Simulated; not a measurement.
Write a Python script for the program, Python API that makes the spin response to a magnetic field of V₃Si, space group Im-3m. Use (first run): LDA, PAW, the default cutoff (420 eV here), 4×4×4 k-points, Gaussian smearing of 0.1 eV, collinear spin.

```yaml
crystal:
  lattice:
    - [-2.46099, 2.46099, 2.46099]
    - [2.46099, -2.46099, 2.46099]
    - [2.46099, 2.46099, -2.46099]
  atoms:
    - { symbol: V, position: [0.50000, 0.50000, 0.00000] }
    - { symbol: V, position: [0.50000, 0.00000, 0.50000] }
    - { symbol: V, position: [0.00000, 0.50000, 0.50000] }
    - { symbol: Si, position: [0.00000, 0.00000, 0.00000] }
```

The script, `zeeman_v3si.py`:
```python
# -*- coding: utf-8 -*-
import warnings

import dft as az
import numpy as np

N_EMPTY = 12
KMESH = (4, 4, 4)


def main():
    warnings.simplefilter("ignore", az.DeckWarning)

    system = (
        az.Lattice.bcc(4.921972)
        .space_group(229)
        .atom("V", (0.0, 0.0, 0.5))
        .atom("Si", (0.0, 0.0, 0.0))
        .primitive()
        .moments(V=1.5)
    )

    setup = system.calculation()
    setup = setup.occupations(az.OccupationsMethod.GAUSSIAN)
    setup = setup.scf(extra_bands=N_EMPTY, algorithm="direct_min").kpoints(*KMESH, center="monkhorst-pack")
    setup = setup.functional(az.Functional.LDA)
    setup = setup.spin("collinear")
    rows = []
    for tesla in [0, 250, 500]:
        rep = (setup.magnetic_field(tesla) if tesla else setup).run(threads=1, pin="off").report
        rows.append((tesla, rep["magnetization_mub"], rep["free_energy_ev"], rep["components"].get("e_zeeman", 0.0)))
    for row in rows:
        print("; ".join(f"{name} = {round(v, 4) if isinstance(v, float) else v}" for name, v in zip(["B (T)", "moment muB", "F eV", "Zeeman term eV"], row)))
    slope = np.polyfit([row[0] for row in rows], [row[1] for row in rows], 1)[0]
    print(f"dM/dB = {1000 * slope:.4f} muB per 1000 T per cell")


if __name__ == "__main__":
    main()
```

Output of `python zeeman_v3si.py`:
```text
RunWarning: the starting moments were not kept: the SCF closed with an absolute magnetisation of 9.5e-6 μB, where they sum to 4.5 μB in size (3 sites). That is at most 0.1 of that sum. Measured as dr2_m measures the in/out step, that magnetisation stands 2.2e-11 eV from none, at or under the dr2_threshold of 1.0e-7 [...]
B (T) = 0; moment muB = 0.0; F eV = -9187.1063; Zeeman term eV = 0.0
B (T) = 250; moment muB = 0.1729; F eV = -9187.1076; Zeeman term eV = -0.0025
B (T) = 500; moment muB = 0.3044; F eV = -9187.1111; Zeeman term eV = -0.0088
dM/dB = 0.6087 muB per 1000 T per cell
```
(Warnings from the package without file and line, shortened, repeats left out.)

Caveats:
- These settings explore the input space; cutoff and mesh may be short of convergence.
- The SCF didn't keep the moments it started from (some shrank, vanished or turned); what is printed is the state reached.
- For a metal this mesh is far too coarse, so the numbers only illustrate the procedure.
- This cell is a computed structure, which may not be the phase found in nature.
- Orbital magnetism is left out. The response of a metal hangs strongly on mesh and smearing, and a straight-line fit holds only where the moment is linear in the field.
- The script silences the warnings on its input, which a real study should read.
- Timing: 26 s on 1 thread of Arm Neoverse V2, on a shared host, peak memory 0.41 GiB.

(A comment or docstring line of the script was reworded after the run, the code is as it ran; lines on the test bed's own set-up are left out of the output.)
